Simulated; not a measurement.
Input and command of a calculation (plane waves; scalar-relativistic PAW potentials unless the input names others):

```yaml
crystal:
  lattice:
    - [-4.102993, 4.156123, 4.207203]
    - [4.089254, -4.118381, 4.156288]
    - [4.105194, 4.120679, -4.169623]
  atoms:
    - { symbol: Ti, position: [0.2619602441, 0.5072462069, 0.2554230576] }
    - { symbol: Ti, position: [0.7443055726, 0.9985543381, 0.2504172512] }
    - { symbol: Al, position: [0.7514752581, 0.5004610806, 0.760968552] }
    - { symbol: Ti, position: [0.2503151823, 9.11802e-05, 0.7470171577] }
    - { symbol: Ti, position: [0.7592400883, 0.7466453576, 0.5063673173] }
    - { symbol: Ti, position: [0.2563496911, 0.2520725534, 0.5066938987] }
    - { symbol: Ti, position: [0.2441387092, 0.7511546572, 0.9918813287] }
    - { symbol: Ti, position: [0.7451243822, 0.2530146889, 0.9967321056] }
    - { symbol: Al, position: [0.5118917949, 0.7588688395, 0.7578286246] }
    - { symbol: Ti, position: [0.9973405886, 0.2469617558, 0.7478761339] }
    - { symbol: Ti, position: [0.9978758467, 0.7524456198, 0.2448534531] }
    - { symbol: Al, position: [0.4887949218, 0.243456559, 0.2434202126] }
    - { symbol: Ti, position: [0.0015368426, 0.0037300503, 0.0040711337] }
    - { symbol: Ti, position: [0.5021279826, 0.5048764383, 0.0065100991] }
    - { symbol: Ti, position: [0.5030051095, 0.9934828467, 0.4965299656] }
    - { symbol: Al, position: [0.0026988979, 0.4965625555, 0.4959446103] }
    - { symbol: "N", position: [0.5071060901, 0.4989873479, 0.5104671613] }
    - { symbol: "N", position: [0.999153848, 0.0003793321, 0.498519213] }
    - { symbol: "N", position: [0.0061465625, 0.4999291782, 0.0044389414] }
    - { symbol: "N", position: [0.4978262961, 0.0021151025, 0.9975355036] }
basis:
  ecutwfc: 420
kpoints:
  mp_grid: { grid: [6, 6, 6] }
hamiltonian:
  xc: pbe
scf:
  max_iter: 50
output:
  forces: true
  eigenvalues: true
  stress: true
```

```bash
dft run input.yaml --threads 4 --pin off --max-ram 9216MiB --backend cpu --events-out ev --progress --plain --runs-dir out
```

Problem. What is wrong with this input?

Solution. The program refuses it, because of no occupation method (scf.occupations: {"method": "gaussian", "width": 0.1} → not typed). With the sound run's settings it is accepted.

Abridged log:
```
Error: YAML parse error: `scf.occupations.method` is required: fixed only where the cell keeps a band gap throughout the run, explicit beside scf.occupations.values (under evaluate: without them), else a smearing such as fermi_dirac (scf.occupations.width is optional; its entry in the input reference gives the default)
```